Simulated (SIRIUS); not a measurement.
AlAs: single point with PBEsol

**Measured values to compare with.**

From a printed reference work, data compilation, for a bulk crystal of AlAs at 4 K: band gap 2.229 ± 0.001 eV (an exciton energy, a little under the gap).

AlAs:

```
As Al
1.0
     0.00000    2.83040    2.83040
     2.83040    0.00000    2.83040
     2.83040    2.83040    0.00000
As Al
1 1
Direct
  0.75000 0.75000 0.75000
  0.00000 0.00000 0.00000
```

```json
{"Program": "SIRIUS 7.10.0", "Task": "single point", "Functional": "PBEsol", "Potentials or basis": "PseudoDojo 0.4.1 PBEsol standard (scalar relativistic)", "Cutoff": "1152 eV", "Density cutoff": "4606 eV", "k mesh": "8 × 8 × 8", "Occupations": "fermi-dirac, width 0.05 eV", "Spin": "no spin polarisation"}
```

```json
{
  "Pressure": "0.5 GPa",
  "Band gap on the k mesh": "1.33 eV"
}
```

Run time: 42 s on 1 thread of Arm Neoverse V1, on a shared host, peak memory 0.43 GiB.

A measured gap of AlAs is 2.229 eV (an exciton energy, a little under the gap; 4 K; a printed reference work, data compilation); the calculated 1.33 eV misses it by -0.90 eV. Spin-orbit coupling on As is left out. The value is that of PBEsol on a finite k mesh, which can miss the band edges, without temperature or zero-point motion. Semilocal functionals fall short of measured gaps as a rule.
